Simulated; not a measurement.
## SrFeO3 under changes of volume

One of the cells (11.226 Å³/atom); the others are scaled copies at fixed shape and fractional positions:

```xyz
5
Lattice="3.8288 0.0000 0.0000 0.0000 3.8288 0.0000 0.0000 0.0000 3.8288" Properties=species:S:1:pos:R:3 pbc="T T T"
Sr    0.0000    0.0000    0.0000
Fe    1.9144    1.9144    1.9144
O     1.9144    1.9144    0.0000
O     1.9144    0.0000    1.9144
O     0.0000    1.9144    1.9144
```

The cell is a database's computed one.

| Quantity | Value |
| --- | --- |
| Program | unnamed code |
| Functional | PBEsol |
| Potentials or basis | built-in PAW |
| Cutoff | 420 eV (not typed: the program's choice for these potentials) |
| k mesh | 7 × 7 × 7 |
| Occupations | fermi-dirac, width 0.05 eV |
| Spin | collinear spin, ferromagnetic start |
| Starting moments | [0.0, 3.0, 0.0, 0.0, 0.0] μB |

```csv
volume (Å³/atom),energy over the lowest point (meV/atom),pressure (GPa),moment (μB per cell)
10.552,?,?,?
10.777,0.00,0.0,3.21
11.001,2.56,-3.4,3.24
11.226,9.87,-6.2,3.33
11.450,20.18,-7.8,3.58
11.675,31.54,-9.7,3.75
11.899,46.17,-11.9,3.79
```

Q: What does the run at 10.552 Å³/atom give?

A: Energy over the lowest point 2.90 meV/atom; pressure 3.9 GPa; moment 3.17 μB per cell.

Worked out: A Birch-Murnaghan fit of order 3 (a polynomial in V^(-2/3)) to the other rows has its minimum at 10.75 Å³/atom, just outside them, with B0 = V·E''(V) = 175 GPa (rough, since the energies scatter). It gives 1.94 meV/atom at 10.552 Å³/atom, against the run's 2.90, and -dE/dV = 3.5 GPa, against 3.9. A parabola through the other rows of the moment, of slope 0.389 μB per Å³/atom there, extrapolates to 3.08 μB, against the run's 3.17.

Energies are extrapolated to zero smearing.

Caveats: a cell with one magnetic atom can't hold antiferromagnetic order, which such compounds often take; the PAW data sets come from PBE, with cores solved anew for the run's functional, which leaves a small shift of forces and pressure.

Run times: 7 timed runs behind this (PBEsol single point; inputs of 5 atoms) took 3.9 to 5.4 s of wall time each (median 4.6 s), on one thread of Intel Xeon at 2.3 GHz. Launch command: `dft run input.yaml --threads 1 --pin off --max-ram 3584MiB --backend cpu --events-out ev --progress --plain --runs-dir out`. The hosts were shared, so the times are rough. The program was a development build.
